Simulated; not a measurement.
## NbW$_{7}$Se$_{16}$: course of a relaxation

Theory: DFT PBE+D3(BJ), scalar-relativistic, plane waves, PAW. (420 eV cutoff, 3×3×2 k-mesh, shifted by half a step, Gaussian smearing of 0.01 eV, collinear spin)

What was changed: Nb on a W site (Wyckoff letter d), charge +0, atoms relaxed at the host's cell.

Spin-orbit coupling is left out, which matters for the bands and energies of heavy elements.

In a supercell of 24 atoms the defect feels its periodic images, and the cell reads as a metal on the mesh, so a level in the gap can't be told from a carrier in the bands.

Command:

```bash
dft run input.yaml --threads 4 --pin off --max-ram 10240MiB --backend cpu --events-out ev --progress --plain --runs-dir out
```

Input:

```yaml
crystal:
  lattice:
    - [3.2790405446, -5.6794648234, 0.0]
    - [-6.5580810892, 0.0, 0.0]
    - [0.0, 0.0, -12.7928264175]
  atoms:
    - { symbol: Nb, position: [0.3332606654, 0.165019177, 0.7497201202], spin: 0.143 }
    - { symbol: W, position: [0.8333333333, 0.1666666667, 0.7499839625] }
    - { symbol: W, position: [0.3333333333, 0.6666666667, 0.7499839625] }
    - { symbol: W, position: [0.8333333333, 0.6666666667, 0.7499839625] }
    - { symbol: W, position: [0.1666666667, 0.3333333333, 0.2500160375] }
    - { symbol: W, position: [0.6666666667, 0.3333333333, 0.2500160375] }
    - { symbol: W, position: [0.1666666667, 0.8333333333, 0.2500160375] }
    - { symbol: W, position: [0.6666666667, 0.8333333333, 0.2500160375] }
    - { symbol: Se, position: [0.1658152138, 0.3351419278, 0.6166406289], spin: 0.143 }
    - { symbol: Se, position: [0.6655532649, 0.3412504612, 0.6189410508], spin: 0.143 }
    - { symbol: Se, position: [0.1597208162, 0.8391568733, 0.6129145292], spin: 0.143 }
    - { symbol: Se, position: [0.6666666667, 0.8333333333, 0.618324086] }
    - { symbol: Se, position: [0.3333333333, 0.1666666667, 0.1183565937] }
    - { symbol: Se, position: [0.8333333333, 0.1666666667, 0.1183565937] }
    - { symbol: Se, position: [0.3333333333, 0.6666666667, 0.1183565937] }
    - { symbol: Se, position: [0.8333333333, 0.6666666667, 0.1183565937] }
    - { symbol: Se, position: [0.1636160718, 0.3346838936, 0.8945355323], spin: 0.143 }
    - { symbol: Se, position: [0.6576650023, 0.3224218632, 0.88100158], spin: 0.143 }
    - { symbol: Se, position: [0.1734046238, 0.8330625574, 0.8857334911], spin: 0.143 }
    - { symbol: Se, position: [0.6666666667, 0.8333333333, 0.8816434063] }
    - { symbol: Se, position: [0.3333333333, 0.1666666667, 0.381675914] }
    - { symbol: Se, position: [0.8333333333, 0.1666666667, 0.381675914] }
    - { symbol: Se, position: [0.3333333333, 0.6666666667, 0.381675914] }
    - { symbol: Se, position: [0.8333333333, 0.6666666667, 0.381675914] }
  host:
    lattice:
      - [3.2790405446, 0.0, 0.0]
      - [-1.6395202723, 2.8397324117, 0.0]
      - [0.0, 0.0, 12.7928264175]
    atoms:
      - { symbol: W, position: [0.6666666667, 0.3333333333, 0.2500160375] }
      - { symbol: W, position: [0.3333333333, 0.6666666667, 0.7499839625] }
      - { symbol: Se, position: [0.3333333333, 0.6666666667, 0.381675914] }
      - { symbol: Se, position: [0.6666666667, 0.3333333333, 0.8816434063] }
      - { symbol: Se, position: [0.3333333333, 0.6666666667, 0.1183565937] }
      - { symbol: Se, position: [0.6666666667, 0.3333333333, 0.618324086] }
basis:
  ecutwfc: 420
  xc_grid: 2
kpoints:
  mp_grid: { grid: [3, 3, 2], shift: [0.0, 0.0, 0.5] }
hamiltonian:
  xc: pbe
  dispersion: d3bj
scf:
  occupations: { method: gaussian, width: 0.01 }
output:
  forces: true
  stress: false
  eigenvalues: true
  populations: true
  charged_corrections:
    defect_position: [0.33333333, 0.16666667, 0.74998396]
    epsilon: [[15.759, 0.0, 0.0], [0.0, 15.759, 0.0], [0.0, 0.0, 8.2223]]
  write_density: true
  write_potential: true
  elf: true
  volumetric_format: npy
magnetization:
  spin_polarized: true
relax:
  adjacent_minimum: "off"
  f_tol: 0.025
  max_steps: 45
```

F is the free energy.

Steps:

```csv
step,F − F(1) (eV),largest force component (eV/Å)
1,0.0000,1.833
2,-0.1963,1.338
3,-0.3061,0.068
4,-0.3068,0.034
5,-0.3069,0.036
6,-0.3038,0.153
7,-0.3080,0.035
8,-0.3081,0.048
9,-0.3084,0.014
10,-0.3084,0.015
```

Relaxed structure:

```yaml
crystal:
  lattice:
    - [3.27904, -5.67946, 0.00000]
    - [-6.55808, 0.00000, 0.00000]
    - [0.00000, 0.00000, -12.79283]
  atoms:
    - { symbol: Nb, position: [0.33121, 0.16814, 0.75024] }
    - { symbol: W, position: [0.83605, 0.17003, 0.75026] }
    - { symbol: W, position: [0.32927, 0.66301, 0.75024] }
    - { symbol: W, position: [0.83182, 0.66715, 0.75026] }
    - { symbol: W, position: [0.16681, 0.33321, 0.25055] }
    - { symbol: W, position: [0.66672, 0.33329, 0.25055] }
    - { symbol: W, position: [0.16668, 0.83324, 0.25055] }
    - { symbol: W, position: [0.66680, 0.83316, 0.25055] }
    - { symbol: Se, position: [0.16381, 0.33525, 0.61618] }
    - { symbol: Se, position: [0.66920, 0.33560, 0.61758] }
    - { symbol: Se, position: [0.16359, 0.82998, 0.61765] }
    - { symbol: Se, position: [0.66484, 0.83441, 0.61950] }
    - { symbol: Se, position: [0.33345, 0.16650, 0.11877] }
    - { symbol: Se, position: [0.83346, 0.16661, 0.11887] }
    - { symbol: Se, position: [0.33338, 0.66653, 0.11886] }
    - { symbol: Se, position: [0.83343, 0.66655, 0.11879] }
    - { symbol: Se, position: [0.16385, 0.33522, 0.88428] }
    - { symbol: Se, position: [0.66914, 0.33558, 0.88292] }
    - { symbol: Se, position: [0.16365, 0.83004, 0.88283] }
    - { symbol: Se, position: [0.66482, 0.83439, 0.88100] }
    - { symbol: Se, position: [0.33345, 0.16649, 0.38234] }
    - { symbol: Se, position: [0.83345, 0.16659, 0.38224] }
    - { symbol: Se, position: [0.33339, 0.66654, 0.38225] }
    - { symbol: Se, position: [0.83343, 0.66655, 0.38232] }
```

The run converged. The run took 20 min on 4 threads of Arm Neoverse V2 (shared host), peak memory 3.1 GiB.